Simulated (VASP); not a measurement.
The system is NbRh.

```
CELL_PARAMETERS angstrom
4.51000 0.00000 0.00000
0.00000 2.81300 0.00000
0.00000 0.00000 4.80800
ATOMIC_POSITIONS crystal
Rh 0.75000 0.50000 0.32800
Rh 0.25000 0.50000 0.67200
Nb 0.75000 0.00000 0.81800
Nb 0.25000 0.00000 0.18200
```

```yaml
Program: VASP 6.6.1
Task: relaxation of cell and atoms
Functional: PBE
Potentials_or_basis: VASP PAW PBE potentials, release 54 (Rh_pv, Nb_sv)
Cutoff: 600 eV
k_mesh: 5 × 7 × 5
Occupations: fermi-dirac, width 0.05 eV
Spin: no spin polarisation
```

At the start: pressure 10.0 GPa; volume 15.25 Å³/atom.

Problem. How do energy, volume and symmetry change on relaxing?

Solution. Over 13 steps the energy falls by 42.9 meV/atom and the volume is 15.94 Å³/atom (+4.5 %); space group Pmma (No. 51, to 0.05 Å).

Step by step:
```tsv
step	energy change (eV)	largest force (eV/Å)	pressure (GPa)	volume (Å³)
1	0.0000	0.7370	10.00	61.00
2	0.2052	0.4264	-16.45	69.78
3	-0.1086	0.5160	-1.66	64.07
4	-0.1087	0.5215	-1.32	63.97
5	-0.1460	0.2817	-0.19	63.69
6	-0.1516	0.2048	0.59	63.53
7	-0.1666	0.1303	-0.64	63.93
8	-0.1689	0.0888	-1.31	64.15
9	-0.1650	0.0492	2.52	63.10
10	-0.1712	0.0443	0.06	63.75
11	-0.1712	0.0413	0.15	63.74
12	-0.1717	0.0103	0.09	63.76
13	-0.1717	0.0043	0.06	63.77
```

Final structure:
```
Rh Nb
1.0
     4.59068    0.00000    0.00000
     0.00000    2.83492    0.00000
     0.00000    0.00000    4.90023
Rh Nb
2 2
Cartesian
  3.4430 1.4175 1.5270
  1.1477 1.4175 3.3733
  3.4430 2.8349 3.9318
  1.1477 2.8349 0.9685
```

Cost: the PBE cell relaxation behind this (4 atoms in its input) took 14 min of wall time on one MPI rank of AMD EPYC 9R45 (Zen 5). Launch command: `mpirun -np 1 vasp_std > vasp.out`. The host was shared, so the time is rough.
